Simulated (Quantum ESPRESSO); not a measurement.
# LaS under changes of volume

One of the cells (25.077 Å³/atom); the others are scaled copies at fixed shape and fractional positions:

```
La S
1.0
     0.00000    2.92700    2.92700
     2.92700    0.00000    2.92700
     2.92700    2.92700    0.00000
La S
1 1
Cartesian
  0.0000 0.0000 0.0000
  2.9270 2.9270 2.9270
```

* Program: Quantum ESPRESSO 7.5
* Functional: PBE
* Potentials or basis: SSSP 1.3 efficiency PBE
* Cutoff: 748 eV
* Density cutoff: 5987 eV
* k mesh: 8 × 8 × 8
* Occupations: fermi-dirac, width 0.05 eV
* Spin: no spin polarisation

```tsv
volume (Å³/atom)	energy over the lowest point (meV/atom)	pressure (GPa)
23.572	?	?
24.074	22.18	5.3
24.575	8.94	3.2
25.077	1.76	1.4
25.578	0.00	-0.2
26.080	3.11	-1.7
26.581	10.59	-3.0
```

Question: What does the run at 23.572 Å³/atom give?

Answer: Energy over the lowest point 42.16 meV/atom; pressure 7.5 GPa.

Worked out: A Birch-Murnaghan fit of order 3 (a polynomial in V^(-2/3)) to the other rows has its minimum at 25.50 Å³/atom with B0 = V·E''(V) = 80 GPa and B' = 4.5. It gives 42.21 meV/atom at 23.572 Å³/atom, against the run's 42.16, and -dE/dV = 7.6 GPa, against 7.5.

Energies are extrapolated to zero smearing.

Cost: 7 timed runs behind this (PBE single point; inputs of 2 atoms) took 65 to 87 s of wall time each (median 80 s), on one thread of Intel Xeon Platinum 8488C (Sapphire Rapids). Launch command: `OMP_NUM_THREADS=1 pw.x -in pw.in > pw.out`. The hosts were shared with other jobs.
